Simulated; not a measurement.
## BPd$_{2}$: do energies and stresses tell the same story?

Computed with DFT PBE, scalar-relativistic, plane waves, PAW.

Settings: cutoff 420 eV, Γ-centred mesh 8×8×12 on the computed 6-atom cell, Gaussian smearing of 0.10 eV; no spin polarisation.

Relaxed cell: Pnnm, a = 4.767 Å, b = 5.148 Å, c = 3.156 Å, α = 90.00°, β = 90.00°, γ = 90.00°, 6 atoms in the primitive cell. Whether it is the stable form of this composition wasn't checked.

Energies at zero smearing and pressures from the stress tensor, at volumes with shape and atoms relaxed:
| V (Å³/atom) | E − E(first) (meV/atom) | P (GPa) |
| --- | --- | --- |
| 11.360 | 0.00 | 30.81 |
| 11.747 | -62.08 | 20.89 |
| 12.135 | -102.21 | 12.60 |
| 12.522 | -124.04 | 5.71 |
| 12.909 | -130.73 | 0.01 |
| 13.296 | -124.93 | -4.66 |
| 13.684 | -108.92 | -8.45 |
| 14.200 | -75.31 | -12.18 |

Q: Check P = −dE/dV between neighbouring volumes, and get the bulk modulus from the pressures alone.

A: With 1 eV/Å³ = 160.2 GPa:
```json
{"middle V (Å³/atom)": "11.554", "−ΔE/ΔV (GPa)": "25.685", "mean P (GPa)": "25.851"}
{"middle V (Å³/atom)": "11.941", "−ΔE/ΔV (GPa)": "16.599", "mean P (GPa)": "16.747"}
{"middle V (Å³/atom)": "12.328", "−ΔE/ΔV (GPa)": "9.033", "mean P (GPa)": "9.155"}
{"middle V (Å³/atom)": "12.716", "−ΔE/ΔV (GPa)": "2.764", "mean P (GPa)": "2.856"}
{"middle V (Å³/atom)": "13.103", "−ΔE/ΔV (GPa)": "-2.399", "mean P (GPa)": "-2.326"}
{"middle V (Å³/atom)": "13.490", "−ΔE/ΔV (GPa)": "-6.621", "mean P (GPa)": "-6.554"}
{"middle V (Å³/atom)": "13.942", "−ΔE/ΔV (GPa)": "-10.429", "mean P (GPa)": "-10.315"}
```

The two differ by 0.17 GPa at most. The mean of two end pressures misses the average over a step by about ΔV² P″/12, up to 0.15 GPa here; with that taken off 0.02 GPa remains. Around V = 12.909 Å³/atom, the two neighbours give B = −V ΔP/ΔV = 12.909 × 10.36 / 0.775 = 172.7 GPa, against B0 = 169.9 GPa from the Birch–Murnaghan fit of the energies.

Cost: 9 runs of about 15 core-minutes in all, on Intel Xeon Platinum 8488C (Sapphire Rapids) (shared hosts).